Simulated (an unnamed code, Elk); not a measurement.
VIr: Kohn–Sham core eigenvalues

```yaml
crystal:
  lattice:
    - [2.87492, -3.36405, 0.00000]
    - [2.87492, 3.36405, 0.00000]
    - [0.00000, 0.00000, 2.81919]
  atoms:
    - { symbol: V, position: [0.29704, 0.29704, 0.00000] }
    - { symbol: V, position: [0.70296, 0.70296, 0.00000] }
    - { symbol: Ir, position: [0.21654, 0.78346, 0.50000] }
    - { symbol: Ir, position: [0.78346, 0.21654, 0.50000] }
```

Atom numbers follow the list: V1, V2, Ir3, Ir4.

Structure from Materials Project entry mp-569250 (possibly hypothetical), not relaxed further.

Theory: DFT, PBE, all-electron APW+lo, Dirac cores, scalar-relativistic bands in Elk 11.2.3 with local patches.

The runs use a Γ-centred 7×7×10 k mesh, Fermi–Dirac smearing of 0.0816 eV, R·Kmax = 8 on the mean sphere radius, lmax = 10, no spin polarisation; the unnamed code's LAPW agrees with Elk's plain run of this crystal in finding no gap (where the two part, Elk's levels and gaps are left out).

Levels are Kohn–Sham eigenvalues in eV below the Fermi level. Cores are solved by the Dirac equation on point nuclei, without Breit or QED terms; the bands are scalar-relativistic. These are initial-state values: measured binding energies are usually larger (except deep s levels of the heaviest atoms), while splittings and shifts carry over better.

V1 (sphere radius 2.02 bohr, 20.74 e inside): 1s 5357.8, 2s 596.83, 2p1/2 502.07, 2p3/2 494.97
Ir3 (sphere radius 2.36 bohr, 74.98 e inside): 1s 76017.1, 2s 13283.9, 2p1/2 12723.0, 2p3/2 11095.2, 3s 3102.9, 3p1/2 2852.0, 3p3/2 2495.6, 3d3/2 2077.5, 3d5/2 2000.5, 4s 657.84, 4p1/2 552.04, 4p3/2 467.73, 4d3/2 294.51, 4d5/2 278.86, 5s 92.41

(1) What are the spin–orbit splittings of the core shells of Ir3?

Results:

(1) 2p 1627.8 eV, 3p 356.4 eV, 3d 77.0 eV, 4p 84.3 eV, 4d 15.6 eV.

Wall times with 4 atoms in the input: unnamed code, 5.4 min, on one thread (processor not recorded). Time covers all that its run computed. The unnamed code was a development build.
